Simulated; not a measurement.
# PbCN$_{2}$, a database entry at a rescaled volume

```xyz
16
Lattice="5.5558 0.0000 0.0000 0.0000 11.7379 0.0000 0.0000 0.0000 3.8689" Properties=species:S:1:pos:R:3 pbc="T T T"
N     2.3890    1.6903    1.8377
N     3.1668   10.0476    3.7722
N     0.3889    7.5592    3.7722
N     5.1669    4.1787    1.8377
C     3.4446    1.1973    1.7797
C     2.1112   10.5406    3.7142
C     4.8891    7.0662    3.7142
C     0.6667    4.6717    1.7797
Pb    0.5950    1.5952    0.0000
Pb    4.9608   10.1427    1.9345
Pb    2.1829    7.4641    1.9345
Pb    3.3729    4.2738    0.0000
N     4.5891    0.6925    1.7410
N     0.9667   11.0453    3.6755
N     3.7446    6.5615    3.6755
N     1.8112    5.1764    1.7410
```

Method: PBE, no spin polarisation; PAW, plane waves to 420 eV, 5×3×7 Γ-centred mesh, fermi-dirac occupations (width 0.1 eV), atoms fixed.

**Question.** Which orbitals make up the band edges?

**Answer.** Within 0.7 eV of the edges, the states project mainly on N p (79 %) below the gap and on Pb p (69 %) above it.

**Question.** Is the cell too large or too small?

**Answer.** The pressure is 7.7 GPa (compression positive), so with the atoms held at these fractions the cell would first expand; the forces are large, so a full relaxation may end otherwise. The principal stresses 1.8, 6.0, 15.2 GPa differ, so its shape would change too.

**Question.** What is the band gap?

**Answer.** The gap on the k mesh is 1.90 eV; the mesh may miss the band edges, so the true gap of this level can be smaller.

**Question.** Where is the largest force?

**Answer.** The largest is on N1 (and as large on other atoms): 4.75 eV/Å, components (-4.28, 2.06, 0.10). It makes 178° with the line to a nearest neighbour, C5 at 1.17 Å, pointing away from it.

**Question.** What is the formation energy?

**Answer.** 0.18 eV an atom against the elements' usual phases (free molecules for gases, crystals otherwise, with no correction for O₂ or N₂), so at this geometry it isn't bound against them. Relaxing would lower it.

Origin: a database entry at a rescaled volume. Caveats: an odd or shifted mesh can miss the band edges, so this level's true gap may be smaller; no spin-orbit coupling, which can shift this gap by tenths of an eV; forces this large suggest misplaced atoms in the database entry; atoms or cell far from equilibrium.

Cost: the run behind this (16 atoms in its input) took 3.9 min of wall time on one thread (processor not recorded). The program was a development build.
